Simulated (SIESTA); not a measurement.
The system is C.

```xyz
8
Lattice="2.5221 0.0000 0.0000 -1.2611 2.1842 0.0000 0.0000 0.0000 8.2371" Properties=species:S:1:pos:R:3 pbc="T T T"
C     1.2611    0.7281    6.9501
C     0.0000    1.4561    2.8315
C     1.2611    0.7281    5.4056
C     0.0000    1.4561    1.2870
C     0.0000    0.0000    7.4649
C     0.0000    0.0000    3.3463
C     0.0000    0.0000    4.8908
C     0.0000    0.0000    0.7722
```

This is a hexagonal form of diamond, not graphite.

Base run:

| Item | Value |
| --- | --- |
| Program | SIESTA 5.4.2 |
| Functional | vdW-DF2 |
| Potentials or basis | PseudoDojo 0.4 standard (PBE files) |
| Basis | DZP (energy shift 0.002 Ry) |
| Grid cutoff | 500 Ry |
| Energy shift | 0.002 Ry |
| k mesh | 12 × 12 × 4 |
| Occupations | fermi-dirac, width 0.05 eV |
| Spin | no spin polarisation |

Its results: band gap on the k mesh 5.02 eV, indirect (least direct gap 5.51 eV); pressure 30.8 GPa; largest force 0.351 eV/Å.

The run is repeated on the same cell with these changes: functional from vdW-DF2 to B86bPBE. What comes out?

Band gap on the k mesh 4.62 eV, indirect (least direct gap 5.30 eV); pressure 12.2 GPa; largest force 0.328 eV/Å.

Caveats: the potentials were made for another functional, which shifts forces and pressure; the basis of atomic orbitals isn't converged, which shifts pressures, moduli and gaps; the pressure on the cell as given is tens of GPa (some runs).

Wall times with 8 atoms in the input: B86bPBE band structure, 2.5 min; vdW-DF2 band structure, 3 min. They ran on one thread of Intel Xeon Platinum 8488C (Sapphire Rapids). Launch command: `siesta < C.fdf > C.out 2>&1`. Each time covers all that its run computed. The hosts were shared with other jobs, which can slow a run.
